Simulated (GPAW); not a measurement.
# SiRu (Pm-3m) in GPAW: a series of runs

The runs below take SiRu through single point, electron localisation function, with LDA, PBEsol+D4+U, PBE.

All numbers are computed with GPAW 26.7.0; they aren't measurements. Logs are shortened: lines on timing, memory, paths and dates and some standing lists are left out, and cuts for length are marked. The log counts tension as positive stress, the text compression.

## Step 1: The structure

It takes space group Pm-3m (No. 221, cubic). Conventional cell: a = 2.916 Å, b = 2.916 Å, c = 2.916 Å, α = 90.00°, β = 90.00°, γ = 90.00°. Ru (site symmetry m-3m) has 8 Si at 2.53 Å as nearest neighbours. Si (site symmetry m-3m) is surrounded by 8 Ru at 2.53 Å.

The cell comes from a database or a generator and needn't be the stable form of this composition.

## Step 2: Single point, LDA

Contents of run.py:

```python
from ase.dft.bandgap import bandgap
from ase.io import read, write
from ase.units import GPa
from gpaw import GPAW, PW

atoms = read('SiRu.xyz')

calc = GPAW(mode=PW(600),
            xc='LDA',
            kpts={'size': (9, 9, 9), 'gamma': True},
            occupations={'name': 'methfessel-paxton', 'order': 0, 'width': 0.05},
            nbands=20,
            convergence={'density': 1e-05, 'energy': 1e-05},
            maxiter=150,
            txt='gpaw.txt')
atoms.calc = calc
energy = atoms.get_potential_energy()
forces = atoms.get_forces()
stress = atoms.get_stress()
calc.write('gs.gpw')
write('result.traj', atoms)
print(f'Energy: {energy:.6f} eV')
print('Forces (eV/A):')
print(forces.round(4))
print('Stress (GPa):', (stress / GPa).round(3))
print('Fermi level:', round(calc.get_fermi_level(), 4), 'eV')
print(f'Gap: {bandgap(calc)[0]:.4f} eV, direct: {bandgap(calc, direct=True)[0]:.4f} eV')
```

Contents of SiRu.xyz:

```xyz
2
Lattice="2.9161240700 0.0000000000 0.0000000000 0.0000000000 2.9161240700 0.0000000000 0.0000000000 0.0000000000 2.9161240700" Properties=species:S:1:pos:R:3 pbc="T T T"
Ru     0.0000000000      0.0000000000      0.0000000000
Si     1.4580620350      1.4580620350      1.4580620350
```

Potentials or basis: the program's PAW data sets (release 1.2.1) made for this functional, pw.

Started as:

```
OMP_NUM_THREADS=1 python run.py
```

gpaw.txt:

```text
__  _  _
 | _ |_)|_||  |
 |__||  | ||/\| - 26.7.0

Input parameters:
  mode=PW(ecut=600.0),
  convergence={'density': 1e-05, 'energy': 1e-05},
  kpts=MonkhorstPack(size=(9, 9, 9), gamma=True),
  maxiter=150,
  nbands=20,
  occupations=Occupations(name='methfessel-paxton', order=0, width=0.05),
  xc=XC(name='LDA')

Diagonalizing LCAO Hamiltonian
Converting LCAO to pw mode
   .------.
  /|      |
 * |      |
 | | Si   |
 | .------.
 |/      /
 Ru-----*

Atoms  # Å, Bohr magnetons
|   | symbol |        x |        y |        z |    initial magnetic moments |
|---|--------|----------|----------|----------|-----------------------------|
| 0 |     Ru | 0.000000 | 0.000000 | 0.000000 | ( 0.0000,  0.0000,  0.0000) |
| 1 |     Si | 1.458062 | 1.458062 | 1.458062 | ( 0.0000,  0.0000,  0.0000) |

Unit cell  # Å
| periodic |        x |        y |        z |  lengths |    angles |
|----------|----------|----------|----------|----------|-----------|
|      yes | 2.916124 | 0.000000 | 0.000000 | 2.916124 | 90.000000 |
|      yes | 0.000000 | 2.916124 | 0.000000 | 2.916124 | 90.000000 |
|      yes | 0.000000 | 0.000000 | 2.916124 | 2.916124 | 90.000000 |

Number of symmetries: 48
Symmetry operations  # r_c * U_cc + t_c -> r_c
|    | kind |            matrix            |
|----|------|------------------------------|
|  0 |  E   |  1, 0, 0,  0, 1, 0,  0, 0, 1 |
|  1 |  σ   |  1, 0, 0,  0, 1, 0,  0, 0,-1 |
|  2 |  σ   |  1, 0, 0,  0, 0, 1,  0, 1, 0 |
|  3 |  C4  |  1, 0, 0,  0, 0, 1,  0,-1, 0 |
|  4 |  C4  |  1, 0, 0,  0, 0,-1,  0, 1, 0 |
|  5 |  σ   |  1, 0, 0,  0, 0,-1,  0,-1, 0 |
|  6 |  σ   |  1, 0, 0,  0,-1, 0,  0, 0, 1 |
|  7 |  C2  |  1, 0, 0,  0,-1, 0,  0, 0,-1 |
|  8 |  σ   |  0, 1, 0,  1, 0, 0,  0, 0, 1 |
|  9 |  C2  |  0, 1, 0,  1, 0, 0,  0, 0,-1 |
| 10 |  C3  |  0, 1, 0,  0, 0, 1,  1, 0, 0 |
| 11 |  S6  |  0, 1, 0,  0, 0, 1, -1, 0, 0 |
| 12 |  S6  |  0, 1, 0,  0, 0,-1,  1, 0, 0 |
| 13 |  C3  |  0, 1, 0,  0, 0,-1, -1, 0, 0 |
| 14 |  C4  |  0, 1, 0, -1, 0, 0,  0, 0, 1 |
| 15 |  S4  |  0, 1, 0, -1, 0, 0,  0, 0,-1 |
| 16 |  C3  |  0, 0, 1,  1, 0, 0,  0, 1, 0 |
| 17 |  S6  |  0, 0, 1,  1, 0, 0,  0,-1, 0 |
| 18 |  σ   |  0, 0, 1,  0, 1, 0,  1, 0, 0 |
| 19 |  C4  |  0, 0, 1,  0, 1, 0, -1, 0, 0 |
| 20 |  C2  |  0, 0, 1,  0,-1, 0,  1, 0, 0 |
| 21 |  S4  |  0, 0, 1,  0,-1, 0, -1, 0, 0 |
| 22 |  S6  |  0, 0, 1, -1, 0, 0,  0, 1, 0 |
| 23 |  C3  |  0, 0, 1, -1, 0, 0,  0,-1, 0 |
| 24 |  S6  |  0, 0,-1,  1, 0, 0,  0, 1, 0 |
| 25 |  C3  |  0, 0,-1,  1, 0, 0,  0,-1, 0 |
| 26 |  C4  |  0, 0,-1,  0, 1, 0,  1, 0, 0 |
| 27 |  σ   |  0, 0,-1,  0, 1, 0, -1, 0, 0 |
| 28 |  S4  |  0, 0,-1,  0,-1, 0,  1, 0, 0 |
| 29 |  C2  |  0, 0,-1,  0,-1, 0, -1, 0, 0 |
| 30 |  C3  |  0, 0,-1, -1, 0, 0,  0, 1, 0 |
| 31 |  S6  |  0, 0,-1, -1, 0, 0,  0,-1, 0 |
| 32 |  C4  |  0,-1, 0,  1, 0, 0,  0, 0, 1 |
| 33 |  S4  |  0,-1, 0,  1, 0, 0,  0, 0,-1 |
| 34 |  S6  |  0,-1, 0,  0, 0, 1,  1, 0, 0 |
| 35 |  C3  |  0,-1, 0,  0, 0, 1, -1, 0, 0 |
| 36 |  C3  |  0,-1, 0,  0, 0,-1,  1, 0, 0 |
| 37 |  S6  |  0,-1, 0,  0, 0,-1, -1, 0, 0 |
| 38 |  σ   |  0,-1, 0, -1, 0, 0,  0, 0, 1 |
| 39 |  C2  |  0,-1, 0, -1, 0, 0,  0, 0,-1 |
| 40 |  σ   | -1, 0, 0,  0, 1, 0,  0, 0, 1 |
| 41 |  C2  | -1, 0, 0,  0, 1, 0,  0, 0,-1 |
| 42 |  C2  | -1, 0, 0,  0, 0, 1,  0, 1, 0 |
| 43 |  S4  | -1, 0, 0,  0, 0, 1,  0,-1, 0 |
| 44 |  S4  | -1, 0, 0,  0, 0,-1,  0, 1, 0 |
| 45 |  C2  | -1, 0, 0,  0, 0,-1,  0,-1, 0 |
| 46 |  C2  | -1, 0, 0,  0,-1, 0,  0, 0, 1 |
| 47 |  i   | -1, 0, 0,  0,-1, 0,  0, 0,-1 |

BZ-sampling:
  Number of BZ points: 729
  Number of IBZ points: 35

  Monkhorst-Pack size: [9, 9, 9]
  Monkhorst-Pack shift: [0, 0, 0]

K-points  # in reciprocal-cell coordinates
|     |                                coordinates |     weight |
|-----|--------------------------------------------|------------|
|   0 | (  0.00000000,   0.00000000,   0.00000000) | 0.00137174 |
|   1 | (  0.11111111,   0.00000000,   0.00000000) | 0.00823045 |
|   2 | (  0.11111111,   0.11111111,   0.00000000) | 0.01646091 |
|   3 | (  0.11111111,   0.11111111,   0.11111111) | 0.01097394 |
|   4 | (  0.22222222,   0.00000000,   0.00000000) | 0.00823045 |
|   5 | (  0.22222222,   0.11111111,   0.00000000) | 0.03292181 |
|   6 | (  0.22222222,   0.11111111,   0.11111111) | 0.03292181 |
|   7 | (  0.22222222,   0.22222222,   0.00000000) | 0.01646091 |
|   8 | (  0.22222222,   0.22222222,   0.11111111) | 0.03292181 |
|   9 | (  0.22222222,   0.22222222,   0.22222222) | 0.01097394 |
| ... |                                            |            |
|  34 | (  0.44444444,   0.44444444,   0.44444444) | 0.01097394 |

Plane wave coefficients: 849
Cutoff: 600.0 eV

Spin-components: 1 (collinear spins)
Bands:           20
Projectors:      11
Spin-degeneracy: 2
Datatype:        complex128

Parallelization:
  kpt:    1
  domain: 1
  band:   1

Density:
  Valence electrons: 20.0
  Components: 1
  Grid points: [18 18 18]
  Charge: 0.0  # |e|

Potential:
  Grid points: [18 18 18]

species:
  Ru:
    name:    Ruthenium
    Z:       44.0
    valence: 16
    core:    28
    charge:  0.0  # [|e|]
    compensation charges:
      type: gauss
      rc: 0.39  # [Å]
      lmax: 2
    cutoffs:
      filter: 2.16  # [Å]
      core: 1.30  # [Å]
    projectors
    | kind |    occ | energy [eV] | rcut [Å] |
    |------|--------|-------------|----------|
    |   4s |  2.000 |     -76.385 |    1.281 |
    |   5s |  1.000 |      -4.507 |    1.281 |
    |   4p |  6.000 |     -46.536 |    1.286 |
    |   5p |  0.000 |      -1.033 |    1.286 |
    |   4d |  7.000 |      -5.402 |    1.254 |
    |    d |        |      21.810 |    1.254 |

    Using partial waves for Ru as LCAO basis

  Si:
    name:    Silicon
    Z:       14.0
    valence: 4
    core:    10
    charge:  0.0  # [|e|]
    compensation charges:
      type: gauss
      rc: 0.33  # [Å]
      lmax: 2
    cutoffs:
      filter: 1.86  # [Å]
      core: 2.06  # [Å]
    projectors
    | kind |    occ | energy [eV] | rcut [Å] |
    |------|--------|-------------|----------|
    |   3s |  2.000 |     -10.878 |    1.058 |
    |   3p |  2.000 |      -4.162 |    1.058 |
    |    s |        |      16.334 |    1.058 |
    |    p |        |      23.049 |    1.058 |
    |    d |        |       0.000 |    1.058 |

    Using partial waves for Si as LCAO basis

Reference energy: -130982.128138  # eV

eigensolver:
  PPCG
  Converge bands: occupied
  niter=2

density mixing:
  MSR1-Mixer
  Pratt-step length: 0.05
  Maximum mixing coefficient: 0.75
  Old densities: 10
  SVD Regularization: 0.005
  Good broyden scale: 1.0
  Trust region scale: 1.0
  Backstep threshold: 4.0
  History deletion threshold: 6.0
  Fourier metric: weight=20.0, sigma=0.015

occupation numbers:
  Methfessel-Paxton:
    width: 0.0500  # eV
    order: 0

poisson solver:
  ecut: 4800.0  # eV

xc functional:
  name: None

convergence criteria:
[... 6 lines left out ...]
|iter     | |      energy | eigst |  dens |
|---------|-|-------------|-------|-------|
|iter:   1| |  -19.143407 | +0.49 |       |
|iter:   2| |  -18.856518 | -2.46 | -1.06 |
|iter:   3| |  -18.288078 | -1.79 | -1.13 |
|iter:   4| |  -18.265592 | -3.39 | -1.69 |
|iter:   5| |  -18.259147 | -3.65 | -1.93 |
|iter:   6| |  -18.259197 | -4.91 | -2.72 |
|iter:   7| |  -18.259216c| -5.88 | -3.21 |
|iter:   8| |  -18.259216c| -8.12c| -4.17 |
|iter:   9| |  -18.259216c| -7.52c| -4.53 |
|iter:  10| |  -18.259216c| -8.67c| -6.00c|

Converged in 10 steps
Energy contributions relative to reference atoms: (reference = -130982.128138)

Energy contributions:
  Kinetic:           5.647015
  Coulomb:          -5.709315
  Zero:             -0.298661
  External:          0.000000
  Xc:              -17.897827
  Entropy:          -0.000856
  Spinorbit:         0.000000
  ----------------------------
  Free energy:     -18.259644
  Extrapolated:    -18.259216

dipole moment: (-10.170900, -10.170900, -10.170900)  # |e|*Ang

Fermi level: 13.102
Eigenvalues  # (at kpt = [0.000, 0.000, 0.000])
| band index |      eig [eV] | occ [0-2] |
|------------|---------------|-----------|
|          0 |       -59.656 |     2.000 |
|        ... |               |           |
|          2 |       -29.680 |     2.000 |
|          3 |       -29.680 |     2.000 |
|          4 |        -0.076 |     2.000 |
|          5 |         7.940 |     2.000 |
|          6 |         7.940 |     2.000 |
|          7 |        12.194 |     2.000 |
[... 8 lines left out ...]
|         16 |        32.403 |     0.000 |
|         17 |        32.403 |     0.000 |
|        ... |               |           |
|         19 |        32.511 |     0.000 |

No gap
No difference between direct/indirect transitions

Forces  # eV/Ang
|        x |       y |       z |
|----------|---------|---------|
|  0.00000 | 0.00000 | 0.00000 |  # Ru   0
| -0.00000 | 0.00000 | 0.00000 |  # Si   1

Stress tensor  # eV/Ang^3
|        x |        y |        z |
|----------|----------|----------|
| 0.032959 | 0.000000 | 0.000000 |
| 0.000000 | 0.032959 | 0.000000 |
| 0.000000 | 0.000000 | 0.032959 |

# Writing to gs.gpw (mode='')
```

Wall time 13 s (1 thread of Arm Neoverse V1, shared host); peak memory 0.14 GiB.

Results:

```
Free energy            : -18.2596 eV
Pressure               : -5.3 GPa
Band gap on the k mesh : none (metal or under the smearing width)
```

## Step 3: Electron localisation function, PBEsol+D4+U

Contents of run.py:

```python
from ase.calculators.mixing import SumCalculator
from ase.dft.bandgap import bandgap
from ase.io import read, write
from ase.units import Bohr, GPa
from dftd4.ase import DFTD4
from gpaw import GPAW, PW, setup_paths
from gpaw.elf import elf_from_dft_calculation

setup_paths.insert(0, '.')

atoms = read('SiRu.xyz')

calc = GPAW(mode=PW(600),
            xc='PBEsol',
            kpts={'size': (9, 9, 9), 'gamma': True},
            occupations={'name': 'fermi-dirac', 'width': 0.02},
            setups={'Ru': ':d,1.0'},
            nbands=20,
            convergence={'density': 1e-05, 'energy': 1e-05},
            maxiter=150,
            txt='gpaw.txt')
atoms.calc = SumCalculator([calc, DFTD4(method='pbesol')])
energy = atoms.get_potential_energy()
forces = atoms.get_forces()
stress = atoms.get_stress()
calc.write('gs.gpw')
write('result.traj', atoms)
print(f'Energy: {energy:.6f} eV')
print('Forces (eV/A):')
print(forces.round(4))
print('Stress (GPa):', (stress / GPa).round(3))
print('Fermi level:', round(calc.get_fermi_level(), 4), 'eV')
print(f'Gap: {bandgap(calc)[0]:.4f} eV, direct: {bandgap(calc, direct=True)[0]:.4f} eV')

# fields on the real-space grid
write('density.cube', atoms, data=calc.get_pseudo_density() * Bohr**3)
write('potential.cube', atoms, data=calc.get_electrostatic_potential())
write('elf.cube', atoms, data=elf_from_dft_calculation(calc).data)
```

SiRu.xyz is that of step 2.

Potentials or basis: PAW data sets generated in the run's folder for this functional, pw.

Started as:

```
gpaw-setup -f PBEsol Ru Si
OMP_NUM_THREADS=1 python run.py
```

It took 19 s on 1 thread of Arm Neoverse V1, shared host; peak memory 0.15 GiB.

The run converged. Its results:

```
Free energy                : -17.1738 eV
Pressure                   : -5.7 GPa
Band gap on the k mesh     : none (metal or under the smearing width)
Dispersion energy per atom : -0.318 eV
```

Levels at points of the mesh, in eV from the Fermi level:
```
           k point  band 7  band 8  band 9  band 10  band 11  band 12  band 13  band 14
(0.00, 0.00, 0.00)   -5.17   -1.10   -1.10    -1.10     2.63     2.63     2.63     9.37
```

Caveat: U without spin polarisation on a metal has little footing; pairwise dispersion overbinds metals, which lowers pressure and volume; the U is typed as a test and isn't derived for this compound.

## Step 4: Single point, LDA

Contents of run.py:

```python
from ase.dft.bandgap import bandgap
from ase.io import read, write
from ase.units import GPa
from gpaw import GPAW, PW

atoms = read('SiRu.xyz')

calc = GPAW(mode=PW(600),
            xc='LDA',
            kpts={'size': (9, 9, 9), 'gamma': True},
            occupations={'name': 'methfessel-paxton', 'order': 0, 'width': 0.02},
            nbands=20,
            convergence={'density': 1e-05, 'energy': 1e-05},
            maxiter=150,
            txt='gpaw.txt')
atoms.calc = calc
energy = atoms.get_potential_energy()
forces = atoms.get_forces()
stress = atoms.get_stress()
calc.write('gs.gpw')
write('result.traj', atoms)
print(f'Energy: {energy:.6f} eV')
print('Forces (eV/A):')
print(forces.round(4))
print('Stress (GPa):', (stress / GPa).round(3))
print('Fermi level:', round(calc.get_fermi_level(), 4), 'eV')
print(f'Gap: {bandgap(calc)[0]:.4f} eV, direct: {bandgap(calc, direct=True)[0]:.4f} eV')
```

SiRu.xyz is that of step 3.

Potentials or basis: the program's PAW data sets (release 1.2.1) made for this functional, pw.

Started as:

```
OMP_NUM_THREADS=1 python run.py
```

gpaw.txt:

```text
__  _  _
 | _ |_)|_||  |
 |__||  | ||/\| - 26.7.0

Input parameters:
  mode=PW(ecut=600.0),
  convergence={'density': 1e-05, 'energy': 1e-05},
  kpts=MonkhorstPack(size=(9, 9, 9), gamma=True),
  maxiter=150,
  nbands=20,
  occupations=Occupations(name='methfessel-paxton', order=0, width=0.02),
  xc=XC(name='LDA')

Diagonalizing LCAO Hamiltonian
Converting LCAO to pw mode
   .------.
  /|      |
 * |      |
 | | Si   |
 | .------.
 |/      /
 Ru-----*

Atoms  # Å, Bohr magnetons
|   | symbol |        x |        y |        z |    initial magnetic moments |
|---|--------|----------|----------|----------|-----------------------------|
| 0 |     Ru | 0.000000 | 0.000000 | 0.000000 | ( 0.0000,  0.0000,  0.0000) |
| 1 |     Si | 1.458062 | 1.458062 | 1.458062 | ( 0.0000,  0.0000,  0.0000) |

Unit cell  # Å
| periodic |        x |        y |        z |  lengths |    angles |
|----------|----------|----------|----------|----------|-----------|
|      yes | 2.916124 | 0.000000 | 0.000000 | 2.916124 | 90.000000 |
|      yes | 0.000000 | 2.916124 | 0.000000 | 2.916124 | 90.000000 |
|      yes | 0.000000 | 0.000000 | 2.916124 | 2.916124 | 90.000000 |

Number of symmetries: 48
Symmetry operations  # r_c * U_cc + t_c -> r_c
|    | kind |            matrix            |
|----|------|------------------------------|
|  0 |  E   |  1, 0, 0,  0, 1, 0,  0, 0, 1 |
|  1 |  σ   |  1, 0, 0,  0, 1, 0,  0, 0,-1 |
|  2 |  σ   |  1, 0, 0,  0, 0, 1,  0, 1, 0 |
|  3 |  C4  |  1, 0, 0,  0, 0, 1,  0,-1, 0 |
|  4 |  C4  |  1, 0, 0,  0, 0,-1,  0, 1, 0 |
|  5 |  σ   |  1, 0, 0,  0, 0,-1,  0,-1, 0 |
|  6 |  σ   |  1, 0, 0,  0,-1, 0,  0, 0, 1 |
|  7 |  C2  |  1, 0, 0,  0,-1, 0,  0, 0,-1 |
[... 160 lines left out ...]

poisson solver:
  ecut: 4800.0  # eV

xc functional:
  name: None

convergence criteria:
[... 6 lines left out ...]
|iter     | |      energy | eigst |  dens |
|---------|-|-------------|-------|-------|
|iter:   1| |  -19.143164 | +0.49 |       |
|iter:   2| |  -18.856461 | -2.46 | -1.06 |
|iter:   3| |  -18.289752 | -1.76 | -1.13 |
|iter:   4| |  -18.265875 | -3.24 | -1.70 |
|iter:   5| |  -18.258896 | -3.63 | -1.92 |
|iter:   6| |  -18.258945 | -4.89 | -2.72 |
|iter:   7| |  -18.258965c| -5.81 | -3.17 |
|iter:   8| |  -18.258966c| -8.07c| -4.16 |
|iter:   9| |  -18.258966c| -7.48c| -4.52 |
|iter:  10| |  -18.258966c| -8.63c| -6.04c|

Converged in 10 steps
Energy contributions relative to reference atoms: (reference = -130982.128138)

Energy contributions:
  Kinetic:           5.646819
  Coulomb:          -5.709194
  Zero:             -0.298650
  External:          0.000000
  Xc:              -17.897772
  Entropy:          -0.000339
  Spinorbit:         0.000000
  ----------------------------
  Free energy:     -18.259135
  Extrapolated:    -18.258966

dipole moment: (-10.170905, -10.170905, -10.170905)  # |e|*Ang

Fermi level: 13.092
Eigenvalues  # (at kpt = [0.000, 0.000, 0.000])
| band index |      eig [eV] | occ [0-2] |
|------------|---------------|-----------|
|          0 |       -59.656 |     2.000 |
|        ... |               |           |
|          2 |       -29.680 |     2.000 |
|          3 |       -29.680 |     2.000 |
|          4 |        -0.076 |     2.000 |
|          5 |         7.940 |     2.000 |
|          6 |         7.940 |     2.000 |
|          7 |        12.194 |     2.000 |
[... 8 lines left out ...]
|         16 |        32.403 |     0.000 |
|         17 |        32.403 |     0.000 |
|        ... |               |           |
|         19 |        32.511 |     0.000 |

No gap
No difference between direct/indirect transitions

Forces  # eV/Ang
|        x |        y |       z |
|----------|----------|---------|
| -0.00000 | -0.00000 | 0.00000 |  # Ru   0
|  0.00000 |  0.00000 | 0.00000 |  # Si   1

Stress tensor  # eV/Ang^3
|         x |         y |        z |
|-----------|-----------|----------|
|  0.032959 | -0.000000 | 0.000000 |
| -0.000000 |  0.032959 | 0.000000 |
|  0.000000 |  0.000000 | 0.032959 |

# Writing to gs.gpw (mode='')
```

stdout:

```text
Energy: -18.258966 eV
Forces (eV/A):
[[-0. -0.  0.]
 [ 0.  0.  0.]]
Stress (GPa): [ 5.281  5.281  5.281  0.     0.    -0.   ]
Fermi level: 13.0924 eV
Gap: 0.0000 eV, direct: 0.0000 eV
```

It took 13 s on 1 thread of Arm Neoverse V1, shared host; peak memory 0.14 GiB.

What came out:

```yaml
Free_energy: -18.2591 eV
Pressure: -5.3 GPa
Band_gap_on_the_k_mesh: none (metal or under the smearing width)
```

## Step 5: Single point, PBE

run.py: that of step 4 with these lines changed.

```diff
@@ -8,3 +8,3 @@
 calc = GPAW(mode=PW(600),
-            xc='LDA',
+            xc='PBE',
             kpts={'size': (9, 9, 9), 'gamma': True},
```

SiRu.xyz is that of step 4.

Potentials or basis: GPAW PAW data sets (gpaw-data 1.2.1), pw.

Started as:

```
OMP_NUM_THREADS=1 python run.py
```

Wall time 14 s (1 thread of Arm Neoverse V1, shared host); peak memory 0.14 GiB.

The run converged. Its results:

```
Free energy            : -16.0481 eV
Pressure               : 6.9 GPa
Band gap on the k mesh : none (metal or under the smearing width)
```

Levels at points of the mesh, in eV from the Fermi level:
```tsv
k point	band 6	band 7	band 8	band 9	band 10	band 11	band 12	band 13	band 14	band 15
(0.00, 0.00, 0.00)	-5.14	-5.14	-0.92	-0.92	-0.92	2.64	2.64	2.64	9.35	9.35
```

## Step 6: Overview

```csv
task,level,potentials or basis,U,smearing,gap on the mesh (eV),pressure (GPa)
single point,LDA,"the program's PAW data sets (release 1.2.1) made for this functional, pw",-,gaussian 0.05 eV,none,-5.3
electron localisation function,PBEsol+D4+U,"PAW data sets generated in the run's folder for this functional, pw",Ru d U = 1 eV,fermi-dirac 0.02 eV,none,-5.7
single point,LDA,"the program's PAW data sets (release 1.2.1) made for this functional, pw",-,gaussian 0.02 eV,none,-5.3
single point,PBE,"GPAW PAW data sets (gpaw-data 1.2.1), pw",-,gaussian 0.02 eV,none,6.9
```

Alike in all rows: no spin polarisation; cell as given; k mesh 9 × 9 × 9; cutoff (eV) 600.

Caveats: U without spin polarisation on a metal has little footing (some runs); pairwise dispersion overbinds metals, which lowers pressure and volume (some runs); the U is typed as a test and isn't derived for this compound (some runs).

Total energies depend on the potentials used, so only differences within one code and one set of settings carry meaning.
